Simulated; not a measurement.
# TePd (P6_3/mmc): further runs

Aim: see how the results for TePd move with the level of theory and the settings. Levels: PBEsol, LDA. Tasks: band structure.

All numbers are computed with an electronic-structure code; they aren't measurements. Logs are shortened: lines on timing, memory, paths and dates and some standing lists are left out, and cuts for length are marked.

### Step 1. The structure

It takes space group P6_3/mmc (No. 194, hexagonal). Conventional cell: a = 4.152 Å, b = 4.152 Å, c = 5.672 Å, α = 90.00°, β = 90.00°, γ = 120.00°. Te (site symmetry -6m2) is surrounded by 6 Pd at 2.79 Å. Pd (site symmetry -3m) is surrounded by 6 Te at 2.79 Å and 2 Pd at 2.84 Å.

### Step 2. Band structure, PBEsol

File input.yaml:

```yaml
crystal:
  lattice:
    - [4.1521, 0.0, 0.0]
    - [-2.07605, 3.5958240791, 0.0]
    - [0.0, 0.0, 5.6719]
  atoms:
    - { symbol: Te, position: [0.6666666667, 0.3333333333, 0.75] }
    - { symbol: Te, position: [0.3333333333, 0.6666666667, 0.25] }
    - { symbol: Pd, position: [0.0, 0.0, 0.5] }
    - { symbol: Pd, position: [0.0, 0.0, 0.0] }
hamiltonian:
  xc: pbesol
  pseudopotentials: { kind: paw }
kpoints:
  mp_grid: { grid: [7, 7, 5] }
  band_path:
    path:
      - [[0.0, 0.0, 0.0], [0.5, 0.0, 0.0], [0.3333333333, 0.3333333333, 0.0], [0.0, 0.0, 0.0], [0.0, 0.0, 0.5], [0.5, 0.0, 0.5], [0.3333333333, 0.3333333333, 0.5], [0.0, 0.0, 0.5]]
      - [[0.5, 0.0, 0.5], [0.5, 0.0, 0.0]]
      - [[0.3333333333, 0.3333333333, 0.0], [0.3333333333, 0.3333333333, 0.5]]
    npoints: 14
scf:
  occupations: { method: fermi_dirac, width: 0.05 }
  n_extra_bands: 10
output:
  forces: true
  stress: true
  eigenvalues: true
  fatbands: true
```

Potentials or basis: built-in PAW.

Run with:

```console
$ dft run input.yaml --threads 2 --pin off --max-ram 5632MiB --backend cpu --events-out ev --progress --plain --runs-dir out
```

The log of the run:

```text
Warning: RAYON_NUM_THREADS=2 ignored (pool sized by the plan → 2); use --threads N
scf.n_extra_bands = 10 over 34 filled bands (N_el = 68.0): the run solves 44 bands
Engine: dft, x86_64-unknown-linux-gnu
Pseudopotentials: kind: paw
Pseudopotential: Te, paw, valence charge 16, recommended cutoff 420 eV (normal), Te.paw
Pseudopotential: Pd, paw, valence charge 18, recommended cutoff 420 eV (normal), Pd.paw
Functional definition: PBEsol
  exchange = pbesol_x
  correlation = pbesol_c
Crystal: 4 atoms, lattice volume = 84.683 Å³
Basis set: ecut = 420 eV, 1645 PW (Γ), exchange–correlation on 60×60×80 points (8 copies of the dense FFT grid, shifted against one another)
Bands: 44, of which v1, the nominal top of the filled ones, is band 34 counted from 1 (33 counted from 0)
Symmetry: 24 space group operations
Space group: P63/mmc (ITA 194), of the structure as read, at distance tolerance 4.4e-5 Å
k-points: 24 of 245
Non-local potential: Te, projectors of the file, l = 0: 2, l = 1: 2, l = 2: 2, l = 3: 2
Non-local potential: Pd, projectors of the file, l = 0: 2, l = 1: 2, l = 2: 2, l = 3: 1
PAW form: soft (Blöchl's): semilocal exchange-correlation on the pseudo side does not see the compensation charge
PAW frozen core: Te, regenerated for the run's functional, and the local potential with it (the file was generated under x = pbe(κ = 0.804, μ = 0.2195149727645171), c = pbe(β = 0.06672455060314922))
PAW frozen core: Pd, regenerated for the run's functional, and the local potential with it (the file was generated under x = pbe(κ = 0.804, μ = 0.2195149727645171), c = pbe(β = 0.06672455060314922))
PAW one-centre angular grid: Te, 590 points (default); XC on 64 Gauss nodes
PAW one-centre angular grid: Pd, 590 points (default); XC on 64 Gauss nodes
Initial density: superposition of atomic densities (neutral atoms: chi_scale 0, normalization atom), corrected by the library's trained network
Initial wavefunctions: pseudopotential atomic-orbital guess
Functional: x = pbesol(κ = 0.804, μ = 0.12345679012345678), c = pbesol(β = 0.046)
SCF iter   1: F=—  HF=-27617.860105 eV  |F-HF|=—  |Δ(HF+E_count)|=         —  Δρ=8.92e-3  dr2=7.87e-2  ethr=1.77e-3  ⟨swp⟩=6.6  Hψ=4403  notcnv=0  defer=25
preconditioner: auto → LDOS  [insulator: Δε(μ)=0.174 eV  Ē_g=10.037 eV  σ=0.050 eV  W_gap=0.70  n_scr=22 (ndim 8)  ℏωp=22.8 eV  f_vac=0.021  D(μ)=1.91/eV (n_scr^D=8)  ε∞_Penn≈6.2  β→1.0]
SCF iter   2: F=—  HF=-27617.853921 eV  |F-HF|=—  |Δ(HF+E_count)|=   6.18e-3  Δρ=7.04e-3  dr2=3.50e-2  ethr=1.16e-4  ⟨swp⟩=2.0  Hψ=2195  notcnv=0  defer=59
SCF iter   3: F=—  HF=-27617.844232 eV  |F-HF|=—  |Δ(HF+E_count)|=   9.69e-3  Δρ=8.02e-4  dr2=5.97e-4  ethr=5.14e-5  ⟨swp⟩=2.0  Hψ=1934  notcnv=0  defer=59
SCF iter   4: F=—  HF=-27617.844133 eV  |F-HF|=—  |Δ(HF+E_count)|=   9.90e-5  Δρ=6.46e-5  dr2=2.61e-6  ethr=8.77e-7  ⟨swp⟩=2.0  Hψ=1268  notcnv=0  defer=59
SCF iter   5: F=—  HF=-27617.844139 eV  |F-HF|=—  |Δ(HF+E_count)|=   6.34e-6  Δρ=1.33e-5  dr2=1.01e-7  ethr=3.84e-9  ⟨swp⟩=2.0  Hψ=1813  notcnv=0  defer=59
SCF iter   6: F=-27617.844139 eV  HF=-27617.844139 eV  |F-HF|=4.25e-9  |Δ(HF+E_count)|=   1.53e-8  Δρ=2.44e-6  dr2=6.76e-9  ethr=1.47e-10  ⟨swp⟩=9.8  Hψ=4786  notcnv=0
SCF 1 converged in 6 iterations: F = -27617.844139 eV  dr2 = 6.76e-9
NSCF: frozen V_eff on 129 k-points
SCF converged after 6 iterations
Free energy (F): -27617.844139 eV
Harris-Foulkes:  -27617.844139 eV  (|F-HF|=4.25e-9)
Internal energy: -27617.826504 eV  (E = F + TS)
E sigma→0 (E₀):  -27617.835322 eV
Entropy (-TS):   -0.017635 eV (-4.409 meV/atom)
Fermi energy:    14.853531 eV
--- Per-component energies (eV) ---
  E_band       = -827.330807
  E_kinetic    = 1393.374517
  E_local      = -6532.453637  (includes V_loc(G=0)·N_el)
  E_nonlocal   = -175.406474
  E_hartree    = 3271.467969
  E_xc         = -583.673316
  E_vxc        = -632.823408  (∫ρ·V_xc dr)
  E_paw        = -16541.364100  (= ΣΔE_a)
  E_vpaw       = -1422.958532  (= ΣTr[D̂ρ^β])
  E_aug_tail   = 0.000063  (compensation charges beyond the density's cutoff)
  E_ewald      = -8451.126206
  E_core_change = 1.354679  (= ΣΔE_core)
  E_smearing   = -0.017635  (= −TS)
  E_closure    = -0.000000  (closes the sum)
  Σ components = -27617.844139   (vs F -27617.844139, Δ=0.00e0)
--- Forces (eV/Å), atoms counted from 1 ---
  atom   1  Te    -0.00000000    -0.00000000     0.00000000
  atom   2  Te     0.00000000     0.00000000    -0.00000000
  atom   3  Pd     0.00000000    -0.00000000     0.00000000
  atom   4  Pd     0.00000000    -0.00000000    -0.00000000
  max |Σ_I F_I| component: 2.95e-29 eV/Å
--- Stress (GPa, compression-positive) ---
       -0.406924       0.000000      -0.000000
        0.000000      -0.406924      -0.000000
       -0.000000      -0.000000      -1.272945
  P = ⅓ Tr σ = -0.6956 GPa (-6.956 kbar)
--- Band table (eV; the first three rows and the last of 24) ---
  k-point 0: bands = ["-69.7774", "-69.7650", "-35.6121", "-35.5675", "-35.5675", "-35.5517", "-35.5517", "-35.4494", "-22.6674", "-22.6674", "-22.6654", "-22.6654", "-22.6635", "-22.6635", "-22.6533", "-22.6529", "-22.6519", "-22.6519", "1.3041", "3.6886", "8.2710", "9.3589", "9.3589", "10.2990", "11.1283", "11.1283", "11.5838", "11.5838", "12.6336", "12.6336", "13.7155", "13.7155", "14.5387", "15.3057", "16.6044", "16.6044", "17.1051", "18.0988", "20.0053", "20.0053", "22.9019", "22.9019", "23.2194", "23.7688"]
  k-point 1: bands = ["-69.7762", "-69.7662", "-35.5967", "-35.5660", "-35.5660", "-35.5532", "-35.5532", "-35.4650", "-22.6673", "-22.6673", "-22.6661", "-22.6661", "-22.6619", "-22.6619", "-22.6533", "-22.6530", "-22.6529", "-22.6529", "1.4586", "3.3168", "8.8276", "9.4985", "9.4985", "10.4663", "11.2242", "11.2242", "11.2303", "11.2303", "12.3293", "12.3293", "14.0125", "14.3096", "14.3096", "14.4023", "16.4655", "16.4655", "17.6319", "18.8543", "20.0912", "20.0912", "22.1178", "22.1178", "22.6001", "23.2586"]
  k-point 2: bands = ["-69.7731", "-69.7693", "-35.5620", "-35.5620", "-35.5572", "-35.5572", "-35.5562", "-35.5059", "-22.6671", "-22.6671", "-22.6667", "-22.6667", "-22.6588", "-22.6588", "-22.6555", "-22.6555", "-22.6531", "-22.6530", "1.9052", "2.5812", "9.9038", "9.9038", "10.0026", "10.5262", "10.5262", "10.6997", "11.5132", "11.5132", "11.9087", "11.9087", "13.1485", "13.1513", "15.2467", "15.2467", "16.0168", "16.0168", "18.7161", "19.5346", "20.4090", "20.4090", "21.0823", "21.0823", "21.6474", "21.7837"]
  k-point 23: bands = ["-69.7730", "-69.7692", "-35.5636", "-35.5631", "-35.5586", "-35.5582", "-35.5560", "-35.5058", "-22.6660", "-22.6657", "-22.6651", "-22.6645", "-22.6602", "-22.6597", "-22.6591", "-22.6559", "-22.6500", "-22.6500", "2.9881", "3.0789", "8.8456", "9.0032", "9.5393", "10.0814", "10.4569", "10.7338", "11.5086", "11.8332", "11.8952", "12.1184", "12.3438", "12.4875", "12.8654", "13.1613", "16.1795", "16.7911", "19.7234", "19.8303", "20.6556", "20.9973", "22.3568", "22.5360", "23.4328", "23.7525"]
```

Wall time 8.9 s (2 threads of AMD EPYC 7R13 (Zen 3), shared host); peak memory 0.54 GiB.

Results:

* Free energy: -27617.8441 eV
* Pressure: -0.7 GPa
* Band gap on the k mesh: none (metal or under the smearing width)

Stress tensor (GPa, compression positive):
```
-0.41  0.00  0.00
 0.00 -0.41  0.00
 0.00  0.00 -1.27
```

Levels at the corners of the path, in eV from the Fermi level:
```csv
point,band 32,band 33,band 34,band 35,band 36,band 37
Γ,-1.14,-0.31,0.45,1.75,1.75,2.25
M,-2.22,-2.20,-1.61,0.81,2.20,3.86
K,-2.23,-1.18,-1.18,-0.52,-0.52,2.93
Γ,-1.14,-0.31,0.45,1.75,1.75,2.25
A,-1.90,0.81,0.81,0.81,0.81,4.41
L,-2.67,-0.48,-0.48,0.41,0.41,3.31
H,-2.37,-2.00,-2.00,2.05,2.05,5.25
A,-1.90,0.81,0.81,0.81,0.81,4.41
L,-2.67,-0.48,-0.48,0.41,0.41,3.31
M,-2.22,-2.20,-1.61,0.81,2.20,3.86
K,-2.23,-1.18,-1.18,-0.52,-0.52,2.93
H,-2.37,-2.00,-2.00,2.05,2.05,5.25
```

Caveat: spin-orbit coupling is left out, which moves the levels of the heavy elements; the PAW data sets come from PBE, with cores solved anew for the run's functional, which leaves a small shift of forces and pressure.

### Step 3. Band structure, LDA

Changes to input.yaml since step 2:

```diff
@@ -11,3 +11,3 @@
 hamiltonian:
-  xc: pbesol
+  xc: lda
   pseudopotentials: { kind: paw }
```

Potentials or basis: built-in PAW.

Run with:

```console
$ dft run input.yaml --threads 2 --pin off --max-ram 5632MiB --backend cpu --events-out ev --progress --plain --runs-dir out
```

Wall time 11 s (2 threads of AMD EPYC 7R43 (Zen 3), shared host); peak memory 0.54 GiB.

It converged, with:

```
Free energy            : -27345.0628 eV
Pressure               : -3.4 GPa
Band gap on the k mesh : none (metal or under the smearing width)
```

Stress tensor (GPa, compression positive):
```
-3.08  0.00  0.00
 0.00 -3.08  0.00
 0.00  0.00 -4.10
```

Levels at the corners of the path, in eV from the Fermi level:
| point | band 32 | band 33 | band 34 | band 35 | band 36 | band 37 |
| --- | --- | --- | --- | --- | --- | --- |
| Γ | -1.14 | -0.30 | 0.44 | 1.75 | 1.75 | 2.30 |
| M | -2.21 | -2.19 | -1.63 | 0.82 | 2.20 | 3.90 |
| K | -2.22 | -1.16 | -1.16 | -0.52 | -0.52 | 2.93 |
| Γ | -1.14 | -0.30 | 0.44 | 1.75 | 1.75 | 2.30 |
| A | -1.92 | 0.81 | 0.81 | 0.81 | 0.81 | 4.42 |
| L | -2.66 | -0.47 | -0.47 | 0.40 | 0.40 | 3.30 |
| H | -2.37 | -1.99 | -1.99 | 2.05 | 2.05 | 5.28 |
| A | -1.92 | 0.81 | 0.81 | 0.81 | 0.81 | 4.42 |
| L | -2.66 | -0.47 | -0.47 | 0.40 | 0.40 | 3.30 |
| M | -2.21 | -2.19 | -1.63 | 0.82 | 2.20 | 3.90 |
| K | -2.22 | -1.16 | -1.16 | -0.52 | -0.52 | 2.93 |
| H | -2.37 | -1.99 | -1.99 | 2.05 | 2.05 | 5.28 |

Caveat: spin-orbit coupling is left out, which moves the levels of the heavy elements; the PAW data sets come from PBE, with cores solved anew for the run's functional, which leaves a small shift of forces and pressure.
